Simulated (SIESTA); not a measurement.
Runs of SIESTA 5.4.2 on BeSe. Symmetry: F-43m, No. 216, cubic system. The conventional cell has a = 5.070 Å, b = 5.070 Å, c = 5.070 Å, α = 90.00°, β = 90.00°, γ = 90.00°. Around Se (site symmetry -43m) lie 4 Be at 2.20 Å. Be (site symmetry -43m) is surrounded by 4 Se at 2.20 Å. 

```tsv
task	level	potentials or basis	broadening (eV)	window to (eV)	polarisation	direction	optical mesh offset	gap on the mesh (eV)	pressure (GPa)
band structure	LDA	PseudoDojo 0.4 standard (LDA files), DZP (energy shift 0.003 Ry; two zetas on semicore shells)	-	-	-	-	-	2.74	(a)
band structure	PBE	PseudoDojo 0.4 standard (PBE files), DZP (energy shift 0.003 Ry; two zetas on semicore shells)	-	-	-	-	-	2.85	4.5
optical spectrum	PBE	PseudoDojo 0.4 standard (PBE files), DZP (energy shift 0.003 Ry; two zetas on semicore shells)	0.1 eV	30 eV	polarized	0.0 0.0 1.0	true	2.85	4.5
band structure	PBEsol	PseudoDojo 0.4 standard (PBEsol files), DZP (energy shift 0.003 Ry; two zetas on semicore shells)	-	-	-	-	-	2.72	3.6
single point	PBE	PseudoDojo 0.4 standard (PBE files), DZP (energy shift 0.003 Ry; two zetas on semicore shells)	-	-	-	-	-	2.85	4.5
```

Alike in all rows: no spin polarisation; cell as given; k mesh 9 × 9 × 9; smearing fermi-dirac 0.05 eV; grid cutoff 800 Ry; energy shift 0.003 Ry.

Task: Fill in the values left out.

Result: (a) 1.5.

Caveats: short orbitals over semicore shells can move pressures by several GPa; the basis of atomic orbitals isn't converged, which shifts pressures, moduli and gaps; an odd mesh through Γ misses points on the zone boundary, where band edges often lie (some runs); the basis holds too few empty states to meet the f-sum rule, so the spectrum is short of weight at high energy (some runs); spectra need much finer meshes, so this one isn't converged (some runs); independent-particle spectra lack excitons (some runs).

A k mesh can miss the band edges, and the runs leave out spin-orbit coupling on Se.

Run times: 5 timed runs behind this (inputs of 2 atoms) took 33 to 66 s of wall time each (median 34 s), on one thread of Arm Neoverse V1 or Intel Xeon at 2.5 GHz (Skylake/Cascade Lake). Among them: PBEsol band structure, 33 s; PBE band structure, 33 s; PBE single point, 34 s; LDA band structure, 66 s. Launch command of the longest: `siesta BeSe.fdf > BeSe.out 2>&1`. Each time covers all that its run computed. The hosts were shared, so the times are rough.
